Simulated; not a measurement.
TaS2: equation of state with PBEsol+D3(BJ)

The system is TaS2.

```xyz
6
Lattice="3.3385 0.0000 0.0000 -1.6693 2.8912 0.0000 0.0000 0.0000 12.5511" Properties=species:S:1:pos:R:3 pbc="T T T"
Ta    0.0000    0.0000    9.4133
Ta    0.0000    0.0000    3.1378
S     0.0000    1.9275    4.6874
S     1.6693    0.9637   10.9630
S     1.6693    0.9637    7.8637
S     0.0000    1.9275    1.5881
```

The cell is a database's computed one.

- Program: an electronic-structure code
- Task: equation of state
- Functional: PBEsol
- Dispersion: D3(BJ)
- Potentials or basis: built-in PAW
- Cutoff: 420 eV
- Density cutoff: 1680 eV
- k mesh: 9 × 9 × 3
- Occupations: fermi-dirac, width 0.05 eV
- Spin: no spin polarisation

- Equilibrium volume: 19.31 Å³/atom
- Bulk modulus at fixed shape and positions: 140 GPa
- Pressure derivative of the bulk modulus: 4.2

Energy against volume, from the lowest point:
```csv
volume (Å³/atom),energy (meV/atom)
18.980,2.44
19.384,0.00
19.788,4.80
20.191,16.08
20.595,33.18
20.999,55.50
21.403,82.49
```

All runs of the series together: 19 s on 2 threads of Arm Neoverse V1, with other jobs on the host.

Caveat: the cell was scaled at fixed shape and fractional positions, which overstates the stiffness of a crystal with free parameters, most of all of layers and chains. Spin-orbit coupling is left out, which matters for the levels of Ta.
